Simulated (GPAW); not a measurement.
Crystal: SnO2 (Cassiterite).

```
CELL_PARAMETERS angstrom
4.73800 0.00000 0.00000
0.00000 4.73800 0.00000
0.00000 0.00000 3.18650
ATOMIC_POSITIONS crystal
Sn 0.50000 0.50000 0.50000
Sn 0.00000 0.00000 0.00000
O 0.80710 0.19290 0.50000
O 0.69290 0.69290 0.00000
O 0.19290 0.80710 0.50000
O 0.30710 0.30710 0.00000
```

| Item | Value |
| --- | --- |
| Program | GPAW 26.7.0 |
| Task | relaxation of cell and atoms |
| Functional | PBEsol |
| Potentials or basis | PAW data sets generated in the run's folder for this functional |
| Cutoff | 800 eV |
| Basis | pw |
| k mesh | 4 × 4 × 5 |
| Occupations | fermi-dirac, width 0.05 eV |
| Spin | no spin polarisation |

At the start: pressure 3.2 GPa; volume 11.92 Å³/atom.

Task: Where does the relaxation end?

Result: Over 5 steps the energy falls by 2.2 meV/atom and the volume is 12.09 Å³/atom (+1.4 %); space group P4_2/mnm (No. 136, to 0.05 Å).

The path:
```tsv
step	energy change (eV)	largest force (eV/Å)	pressure (GPa)	volume (Å³)
1	0.0000	0.1881	3.19	71.53
2	-0.0041	0.1182	2.72	71.65
3	-0.0106	0.0730	1.14	72.10
4	-0.0114	0.0774	0.82	72.21
5	-0.0131	0.0386	0.01	72.51
```

Final structure:
```
Sn O
1.0
     4.75703    0.00000    0.00000
     0.00000    4.75703    0.00000
     0.00000    0.00000    3.20439
Sn O
2 4
Direct
  0.50000 0.50000 0.50000
  0.00000 0.00000 0.00000
  0.80597 0.19403 0.50000
  0.69403 0.69403 0.00000
  0.19403 0.80597 0.50000
  0.30597 0.30597 0.00000
```

Caveat: the k mesh is coarse; the real-space grid changes only in steps as the cell moves.

Run time: the PBEsol cell relaxation behind this (6 atoms in its input) took 3.8 min on one thread of Intel Xeon Platinum 8488C (Sapphire Rapids). The host was shared with other jobs.
